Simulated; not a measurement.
The crystal of Ti₃AlC₂ (P6_3/mmc), relaxed at this level, has 12.76 Å³/atom and no gap on the mesh:

```cif
data_structure
_symmetry_space_group_name_H-M 'P6_3/mmc'
_symmetry_Int_Tables_number 194
_cell_length_a 3.0786
_cell_length_b 3.0786
_cell_length_c 18.6609
_cell_angle_alpha 90.000
_cell_angle_beta 90.000
_cell_angle_gamma 120.000
_cell_volume 153.17
loop_
_atom_site_label
_atom_site_type_symbol
_atom_site_symmetry_multiplicity
_atom_site_Wyckoff_symbol
_atom_site_fract_x
_atom_site_fract_y
_atom_site_fract_z
_atom_site_occupancy
Ti1 Ti 2 a 0.00000 0.00000 0.00000 1
Ti2 Ti 4 f 0.33333 0.66667 0.12685 1
Al1 Al 2 b 0.00000 0.00000 0.25000 1
C1 C 4 f 0.33333 0.66667 0.56931 1
```

Cells of 12 atoms of this composition were thrown in at random at the volumes given and pushed apart as soft spheres, like charges further apart, which can already order a small cell. Each cell was relaxed without symmetry on coarser meshes and computed once more; the crystal stands on its own mesh of 12×12×2. Level of theory: DFT PBE, scalar-relativistic, plane waves, PAW.

Cutoff 420 eV; k points 7×7×6 on the computed 12-atom cell (Γ-centred); Gaussian smearing, width 0.10 eV; no spin polarisation. Other cells take the settings in the table.

Question: Where do the relaxations end?

Answer: One draw a row:

```tsv
start V/V(crystal)	E − E(crystal) (meV/atom)	final V/V(crystal)	gap on mesh (eV)	space group at 0.1 Å	k mesh	P (GPa)	largest force (eV/Å)
1.00	642	1.005	0.00	P1	7×7×6	0.2	0.08
1.00	776	1.029	0.00	P1	7×6×6	-0.1	0.05
1.16	562	0.974	0.00	P1	7×6×6	-0.1	0.03
```

Cost: 6 runs of about 42 core-minutes in all (earlier runs that led there not counted), on Intel Xeon Processor @ 2.50GHz (Skylake/Cascade Lake) (shared hosts).